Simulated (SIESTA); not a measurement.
Runs of SIESTA 5.4.2 on Ti2O. Symmetry: P-3m1, No. 164, trigonal system. The conventional cell has a = 2.919 Å, b = 2.919 Å, c = 4.713 Å, α = 90.00°, β = 90.00°, γ = 120.00°. Ti (site symmetry 3m) is surrounded by 3 O at 2.14 Å. Around O (site symmetry -3m) lie 6 Ti at 2.14 Å. 

| task | level | potentials or basis | cell | k mesh | density-matrix tolerance | hamiltonian tolerance | broadening (eV) | window from (eV) | window to (eV) | energy shift | other keys | gap on the mesh (eV) | pressure (GPa) | largest force (eV/Å) |
| --- | --- | --- | --- | --- | --- | --- | --- | --- | --- | --- | --- | --- | --- | --- |
| electrostatic potential | xPBE | PseudoDojo 0.4 standard (PBE files), DZP (energy shift 0.01 Ry) | as given | 10 × 10 × 6, shifted | 0.0001 | 0.01 eV | - | - | - | 0.01 Ry | kshift = 0.5; dm_tol = 0.0001; h_tol = 0.01 | none | 12.6 | 1.08 |
| single point | PBE-libxc | PseudoDojo 0.4 standard (PBE files), TZP (energy shift 0.002 Ry) | cell strained at random at fixed volume | 10 × 10 × 6 | - | - | - | - | - | 0.002 Ry | - | none | 12.8 | 1.13 |
| atomic charges | PW91 | PseudoDojo 0.4 standard (PBE files), DZP (energy shift 0.002 Ry) | as given | 10 × 10 × 6 | - | - | - | - | - | 0.002 Ry | - | none | 12.9 | (a) |
| density of states | xPBE | PseudoDojo 0.4 standard (PBE files), DZP (energy shift 0.01 Ry) | as given | 10 × 10 × 6 | - | - | 0.1 eV | -15 eV | 10 eV | 0.01 Ry | - | none | 12.6 | 1.09 |

Alike in all rows: no spin polarisation; smearing fermi-dirac 0.05 eV; grid cutoff 800 Ry.

**Question.** Fill in the values left out.

**Answer.** (a) 0.98.

Caveats: semicore shells carry a single zeta, which can move pressures by several GPa and volumes by a few percent; the basis of atomic orbitals isn't converged, which shifts pressures, moduli and gaps; semilocal functionals often make such compounds metallic where correlation or magnetic order opens a gap, which also shifts bond lengths; the potentials were made for another functional, which shifts forces and pressure (some runs).

A gap of «none» marks a metal or a gap under the smearing width.

Timing: 4 timed runs behind this (inputs of 3 atoms) took 59 s to 3.7 min of wall time each, on one thread of Arm Neoverse V1. Of these: PBE-libxc single point, 3.7 min. Launch command of the longest: `siesta Ti2O.fdf > Ti2O.out 2>&1`. The hosts were shared with other jobs, which can slow a run.
